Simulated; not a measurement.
# CoSi2 (Fm-3m), clamped-ion strain scan

These are results of DFT PBE, scalar-relativistic, plane waves, PAW, not measurements. The runs took a 420 eV cutoff, a Γ-centred 16×16×16 mesh and Gaussian smearing (0.15 eV). No spin polarisation. A magnetic state may lie lower. Energies are free energies at this smearing, counted from the undisturbed cell; pressure is positive in compression.

Zero of the scan (relaxed at this level):

```
CELL_PARAMETERS angstrom
0.00000 2.67994 2.67994
2.67994 0.00000 2.67994
2.67994 2.67994 0.00000
ATOMIC_POSITIONS crystal
Co 0.00000 0.00000 0.00000
Si 0.25000 0.25000 0.25000
Si 0.75000 0.75000 0.75000
```

The cell is strained by ε times the Voigt pattern (0, 1, 0, 0, 0, 0) (xx, yy, zz, yz, xz, xy; engineering shear) with fractional coordinates fixed. The cell is metallic on the mesh throughout.

```tsv
ε	ΔE (meV/atom)
-0.0600	40.5
-0.0450	21.8
-0.0300	9.3
-0.0150	2.2
0.0000	0.0
0.0150	2.1
0.0300	7.9
0.0450	17.3
0.0525	23.1
0.0600	29.6
```

Q: Predict the stress summed along the pattern (GPa, tension positive) at each point.

A:
```csv
ε,"stress summed along the pattern (GPa, tension positive)"
-0.0600,-18.35
-0.0450,-12.88
-0.0300,-8.05
-0.0150,-3.79
0.0000,0.00
0.0150,3.37
0.0300,6.37
0.0450,9.07
0.0525,10.32
0.0600,11.51
```

Cost: 10 runs of about 1.6 core-minutes in all, on AMD EPYC 7R43 (Zen 3) (shared hosts).